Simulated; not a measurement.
GdPd3:

```
Gd Pd
1.0
     4.08000    0.00000    0.00000
     0.00000    4.08000    0.00000
     0.00000    0.00000    4.08000
Gd Pd
1 3
Cartesian
  0.0000 0.0000 0.0000
  2.0400 2.0400 0.0000
  2.0400 0.0000 2.0400
  0.0000 2.0400 2.0400
```

Base run:

| Item | Value |
| --- | --- |
| Program | unnamed code |
| Functional | PBEsol |
| Potentials or basis | built-in PAW |
| Cutoff | 420 eV (not typed: the program's choice for these potentials) |
| k mesh | 6 × 6 × 6 |
| Occupations | fermi-dirac, width 0.05 eV |
| Spin | collinear spin, ferromagnetic start |
| Starting moments | [5.2, 0.0, 0.0, 0.0] μB |
| Fixed moment | 5.2 μB |

Its results: pressure 2.7 GPa; site moments Gd +6.66; Pd -0.37 μB.

Question: The run is repeated on the same cell with these changes: fixed moment from 5.2 μB to 1.8 μB; moments at the start from [5.2, 0.0, 0.0, 0.0] to [1.8, 0.0, 0.0, 0.0]. What comes out?

Answer: Pressure -1.2 GPa; site moments Gd +2.31; Pd -0.13 μB.

Caveats: the total moment is fixed, so each spin has its own Fermi level; the PAW data sets come from PBE, with cores solved anew for the run's functional, which leaves a small shift of forces and pressure; the thresholds are loose for stress.

Timing: of two timed runs behind this (PBEsol single point; inputs of 4 atoms), the shorter needed 7.3 s of wall time and the longer 8.9 s, on 2 threads of Intel Xeon Platinum 8488C (Sapphire Rapids). The hosts were shared with other jobs. The program was a development build.
